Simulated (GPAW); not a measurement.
# AlFe3 in GPAW: convergence with bands over the usual count

Input of the first run (bands over the usual count 0.72); the others differ in this setting and in those tied to it:

run.py

```python
from ase.dft.bandgap import bandgap
from ase.io import read, write
from ase.units import GPa
from gpaw import GPAW, PW

atoms = read('AlFe3.xyz')
atoms.set_initial_magnetic_moments([3.0, 3.0, 3.0, 0.0])

calc = GPAW(mode=PW(600),
            xc='PBE',
            kpts={'size': (6, 6, 6), 'gamma': True},
            occupations={'name': 'fermi-dirac', 'width': 0.05},
            nbands=22,
            convergence={'density': 1e-05, 'energy': 1e-05},
            maxiter=100,
            txt='gpaw.txt')
atoms.calc = calc
energy = atoms.get_potential_energy()
forces = atoms.get_forces()
stress = atoms.get_stress()
calc.write('gs.gpw')
write('result.traj', atoms)
print(f'Energy: {energy:.6f} eV')
print('Forces (eV/A):')
print(forces.round(4))
print('Stress (GPa):', (stress / GPa).round(3))
print('Moments:', calc.get_magnetic_moments().round(3))
print('Fermi level:', round(calc.get_fermi_level(), 4), 'eV')
print(f'Gap: {bandgap(calc)[0]:.4f} eV, direct: {bandgap(calc, direct=True)[0]:.4f} eV')
```

Contents of AlFe3.xyz:

```xyz
4
Lattice="0.0000000000 2.8871421494 2.8871421494 2.8871421494 0.0000000000 2.8871421494 2.8871421494 2.8871421494 0.0000000000" Properties=species:S:1:pos:R:3 pbc="T T T"
Fe     4.3307132241      4.3307132241      4.3307132241
Fe     1.4435710747      1.4435710747      1.4435710747
Fe     2.8871421494      2.8871421494      2.8871421494
Al     0.0000000000      0.0000000000      0.0000000000
```

Potentials or basis: GPAW PAW data sets (gpaw-data 1.2.1), pw.

Command:

```bash
$ OMP_NUM_THREADS=1 python run.py
```

The cell comes from a database or a generator and needn't be the stable form of this composition.

Hardware: 1 thread of Arm Neoverse V1, with other jobs on the host.

| bands over the usual count | energy less the tightest run, at zero smearing (meV/atom) | SCF cycles | CPU time (s) | peak memory (GiB) |
| --- | --- | --- | --- | --- |
| 0.72 | 0.00 | 16 | 45 | 0.18 |
| 0.8 | 0.00 | 15 | 45 | 0.18 |
| 0.9 | 0.00 | 16 | 55 | 0.19 |
| 1 | 0.00 | 15 | 55 | 0.19 |
| 1.3 | 0.00 | 15 | 73 | 0.2 |
| 1.7 | 0.00 | 16 | 95 | 0.21 |
| 2.5 | 0.00 | 17 | 150 | 0.23 |

Against the tightest run, the energy stays within 1 meV/atom from 0.72 on. The tightest run that finished is the yardstick and may itself not be fully converged.
